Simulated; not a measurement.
Crystal: PbO (Litharge).

```
CELL_PARAMETERS angstrom
3.99000 0.00000 0.00000
0.00000 3.99000 0.00000
0.00000 0.00000 5.01000
ATOMIC_POSITIONS crystal
Pb 0.50000 0.00000 0.76000
Pb 0.00000 0.50000 0.24000
O 0.50000 0.50000 0.00000
O 0.00000 0.00000 0.00000
```

Base run:

```yaml
Program: an electronic-structure code
Functional: r2SCAN
Potentials_or_basis: all-electron LAPW, scalar-relativistic
Cutoff: 294 eV (chosen from the basis error)
Basis_error_allowed: 0.002 eV/atom
k_mesh: 7 × 7 × 6
Occupations: fermi-dirac, width 0.05 eV
Spin: no spin polarisation
```

Its results: band gap on the k mesh 1.71 eV, indirect (least direct gap 2.80 eV); pressure -0.3 GPa; largest force 0.400 eV/Å.

**Question.** The run is repeated on the same cell with these changes: functional from r2SCAN to LDA. What comes out?

**Answer.** Band gap on the k mesh 1.38 eV, indirect (least direct gap 2.29 eV); pressure -3.6 GPa; largest force 0.599 eV/Å.

r2SCAN gives the wider gap, since meta-GGAs in the generalised Kohn-Sham scheme recover part of the derivative discontinuity.

Caveats: spin-orbit coupling is left out, which as a rule narrows the gap of such compounds by several tenths of an eV; the mesh misses the band edges, which the band path finds closer together.

The runs don't all hold the same shells in valence.

Wall-clock times with 4 atoms in the input: LDA band structure, 15 s; r2SCAN band structure, 17 s. They ran on 2 threads of AMD EPYC 9R45 (Zen 5). Launch command: `dft run input.yaml --threads 2 --pin off --max-ram 8192MiB --backend cpu --events-out ev --progress --plain --runs-dir out`. This isn't a like-for-like benchmark. The hosts were shared with other jobs. The program was a development build.
